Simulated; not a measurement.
CdTe (P6_3mc) from a database structure at its r2SCAN geometry, run in a plane-wave code at 3 levels of theory. Non-magnetic throughout; all numbers are computed.

The PBE+SOC input:
```yaml
crystal:
  lattice:
    - [4.6340867953, 0.0, 0.0]
    - [-2.3170433977, 4.0132368881, 0.0]
    - [0.0, 0.0, 7.5962988206]
  atoms:
    - { symbol: Cd, position: [0.3333333333, 0.6666666667, 0.0002658733] }
    - { symbol: Cd, position: [0.6666666667, 0.3333333333, 0.5002658733] }
    - { symbol: Te, position: [0.3333333333, 0.6666666667, 0.3747341267] }
    - { symbol: Te, position: [0.6666666667, 0.3333333333, 0.8747341267] }
kpoints:
  mp_grid: { grid: [6, 6, 4] }
  band_path:
    path:
      - [0.0, 0.0, 0.0]
      - [0.5, 0.0, 0.0]
      - [0.3333333333, 0.3333333333, 0.0]
      - [0.0, 0.0, 0.5]
      - [0.5, 0.0, 0.5]
      - [0.3333333333, 0.3333333333, 0.5]
    npoints: 1
hamiltonian:
  xc: pbe
scf:
  occupations: { method: fermi_dirac, width: 0.02 }
  n_extra_bands: 10
magnetization:
  noncollinear: true
  spin_orbit: true
output:
  forces: true
  stress: true
  eigenvalues: true
```

Main results, then, where recorded, the levels near the gap in eV from the Fermi energy (columns number the bands from 0), one row a point of the path (Γ, M, K, A, L, H):
```
Crystal: 4 atoms, lattice volume = 141.274 Å³
Symmetry: 12 space group operations + 12 with time reversal
Magnetic group: BNS 186.204 (UNI 1434)
```
```
Basis set: ecut = 420 eV, 2779 PW (Γ)
Bands: 82, of which v1, the nominal top of the filled ones, is band 72 counted from 1 (71 counted from 0)
k-points: 21 of 144 (time reversal used)
Free energy (F): -30481.448099 eV
Fermi energy:    7.453708 eV
--- Stress (GPa, compression-positive) ---
        1.005370       0.000000       0.000000
        0.000000       1.005370       0.000000
        0.000000       0.000000       1.027494
  P = ⅓ Tr σ = 1.0127 GPa (10.127 kbar)
```
```tsv
band_62	band_63	band_64	band_65	band_66	band_67	band_68	band_69	band_70	band_71	band_72	band_73	band_74	band_75	band_76	band_77
-1.506	-1.506	-1.093	-1.093	-0.986	-0.986	-0.260	-0.260	-0.216	-0.216	0.214	0.214	1.131	1.131	3.897	3.897
-4.143	-4.143	-3.077	-3.077	-2.230	-2.230	-1.886	-1.886	-1.161	-1.161	1.957	1.957	2.165	2.165	3.624	3.624
-4.227	-4.227	-3.384	-3.384	-2.499	-2.398	-2.398	-2.226	-2.017	-2.017	2.943	2.943	3.163	3.640	3.684	3.684
-3.178	-3.178	-1.160	-1.160	-1.160	-1.160	-0.627	-0.627	-0.627	-0.627	1.493	1.493	1.493	1.493	4.414	4.414
-4.671	-4.671	-2.022	-2.022	-2.022	-2.022	-1.617	-1.617	-1.617	-1.617	1.773	1.773	1.773	1.773	3.366	3.366
-4.512	-4.512	-3.004	-3.004	-2.685	-2.685	-1.651	-1.651	-1.505	-1.505	2.326	2.326	2.440	2.440	4.490	4.490
```

With PBE+SOC the gap is 0.43 eV and direct, at Γ.

**Question.** In the first input these blocks are replaced (the band path and keys that only write files left aside):
```yaml
hamiltonian:
  xc: r2scan
scf:
  occupations: { method: fixed }
  n_extra_bands: 5
```
(magnetization left out)
What comes out?

**Answer.**
```
Basis set: ecut = 500 eV, 3633 PW (Γ)
Bands: 41, of which v1, the nominal top of the filled ones, is band 36 counted from 1 (35 counted from 0)
k-points: 21 of 144 (time reversal used)
Free energy (F): -30528.266377 eV
Fermi energy:    6.709714 eV
--- Stress (GPa, compression-positive) ---
       -0.035146       0.000000       0.000000
        0.000000      -0.035146       0.000000
        0.000000       0.000000      -0.037114
  P = ⅓ Tr σ = -0.0358 GPa (-0.358 kbar)
```
```tsv
band_31	band_32	band_33	band_34	band_35	band_36	band_37	band_38
-0.755	-0.755	-0.065	0.000	0.000	1.208	2.032	4.995
-3.645	-2.598	-1.784	-1.351	-0.745	2.787	3.046	4.400
-3.830	-2.914	-1.866	-1.866	-1.690	3.669	4.465	4.465
-2.635	-0.401	-0.401	-0.401	-0.401	2.417	2.417	5.435
-4.202	-1.363	-1.363	-1.316	-1.316	2.612	2.612	4.210
-4.127	-2.379	-2.379	-1.115	-1.115	3.280	3.280	5.343
```
r2SCAN gives a direct gap of 1.21 eV at Γ. The mean stress is close to zero (-0.04 GPa).

**Question.** In the first input these blocks are replaced (the band path and keys that only write files left aside):
```yaml
kpoints:
  mp_grid: { grid: [6, 6, 2] }
hamiltonian:
  xc: pbe0
scf:
  occupations: { method: fixed }
  n_extra_bands: 5
```
(magnetization left out)
What comes out?

**Answer.**
```
Basis set: ecut = 420 eV, 2779 PW (Γ)
Bands: 41, of which v1, the nominal top of the filled ones, is band 36 counted from 1 (35 counted from 0)
k-points: 14 of 72
hybrid outer 1: dexx = +2.914e-2 eV, tail = 1.79e-4 eV
hybrid outer 2: dexx = +2.423e-6 eV, tail = 7.98e-8 eV, Δε = 3.27e-3 eV, ΔF = 8.29e-4 eV/Å
Free energy (F): -30484.261433 eV
Fermi energy:    6.158868 eV
--- Stress (GPa, compression-positive) ---
       -0.068588       0.000000       0.000000
        0.000000      -0.068588       0.000000
        0.000000       0.000000      -0.124667
  P = ⅓ Tr σ = -0.0873 GPa (-0.873 kbar)
```
```tsv
band_31	band_32	band_33	band_34	band_35	band_36	band_37	band_38
-0.826	-0.826	-0.085	0.000	0.000	2.144	3.052	6.073
-3.948	-2.814	-1.929	-1.458	-0.819	3.867	4.133	5.502
-4.141	-3.148	-2.023	-2.023	-1.848	4.746	5.722	5.722
-2.845	-0.443	-0.443	-0.443	-0.443	3.445	3.445	6.533
-4.560	-1.474	-1.474	-1.429	-1.429	3.676	3.676	5.276
-4.474	-2.578	-2.578	-1.209	-1.209	4.370	4.370	6.484
```
With PBE0 the gap is 2.14 eV and direct, at Γ. The mean stress, -0.1 GPa, is small, and the program warns that its thresholds are loose for a hybrid's stress.

Small level splittings and stresses of the hybrids carry the error of their coarser meshes.

Totals of different functionals, or with and without spin-orbit coupling, can't be compared.

Only the levels marked +SOC include spin-orbit coupling.

The meshes of the hybrids are coarse, so their gaps aren't converged to the digits shown.

Time and hardware: 6 timed runs behind this (inputs of 4 atoms) needed 27 s to 5.2 min of wall time each (median 61 s), on 2 threads of Arm Neoverse N1. Among them: r2SCAN single point, 27 s; PBE band structure, 33 s; PBE relaxation, 42 s; r2SCAN relaxation, 80 s; PBE0 single point, 5.2 min. Launch command: `dft run input.yaml --threads 2 --pin off --max-ram 2211MiB --backend cpu --events-out ev --progress --plain --runs-dir out`. The times give a sense of scale, and aren't a controlled comparison. The hosts were shared, and the program was a development build.
